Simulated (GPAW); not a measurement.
The system is NiO.

```
Ni O
1.0
     0.00000    2.08590    2.08590
     2.08590    0.00000    2.08590
     2.08590    2.08590    0.00000
Ni O
1 1
Direct
  0.00000 0.00000 0.00000
  0.50000 0.50000 0.50000
```

* Program: GPAW 26.7.0
* Task: relaxation of cell and atoms
* Functional: BLYP
* Dispersion: D3(BJ)
* Potentials or basis: PAW data sets generated in the run's folder for this functional
* Cutoff: 800 eV
* Basis: pw
* k mesh: 11 × 11 × 11
* Occupations: fermi-dirac, width 0.05 eV
* Spin: collinear spin, ferromagnetic start
* Starting moments: [1.0, 0.0] μB

At the start: pressure 9.1 GPa; volume 9.08 Å³/atom.

**Question.** Where does the relaxation end?

**Answer.** Over 4 steps the energy falls by 10.9 meV/atom and the volume is 9.44 Å³/atom (+4.0 %); space group Fm-3m (No. 225, to 0.05 Å); moment 1.77 μB per cell.

The path:
| step | energy change (eV) | largest force (eV/Å) | pressure (GPa) | volume (Å³) |
| --- | --- | --- | --- | --- |
| 1 | 0.0000 | 0.0000 | 9.11 | 18.15 |
| 2 | -0.0101 | 0.0000 | 6.36 | 18.35 |
| 3 | -0.0217 | 0.0000 | 0.45 | 18.85 |
| 4 | -0.0219 | 0.0000 | 0.03 | 18.89 |

Final structure:
```cif
data_structure
_symmetry_space_group_name_H-M 'P 1'
_symmetry_Int_Tables_number 1
_cell_length_a 2.9891
_cell_length_b 2.9891
_cell_length_c 2.9891
_cell_angle_alpha 60.000
_cell_angle_beta 60.000
_cell_angle_gamma 60.000
_cell_volume 18.89
loop_
_atom_site_label
_atom_site_type_symbol
_atom_site_fract_x
_atom_site_fract_y
_atom_site_fract_z
_atom_site_occupancy
Ni1 Ni 0.00000 0.00000 0.00000 1
O1 O 0.50000 0.50000 0.50000 1
```

Caveat: each step starts from the last one's moments, so a moment once lost doesn't come back; the stock nickel data set gives pressures a few GPa off other programs; the real-space grid changes only in steps as the cell moves; a cell with one magnetic atom can't hold antiferromagnetic order, which such compounds often take; pairwise dispersion overbinds metals, which lowers pressure and volume.

Time and hardware: the BLYP+D3(BJ) cell relaxation behind this (2 atoms in its input) took 2.6 min of wall time on one thread of Arm Neoverse V1. The host was shared with other jobs.
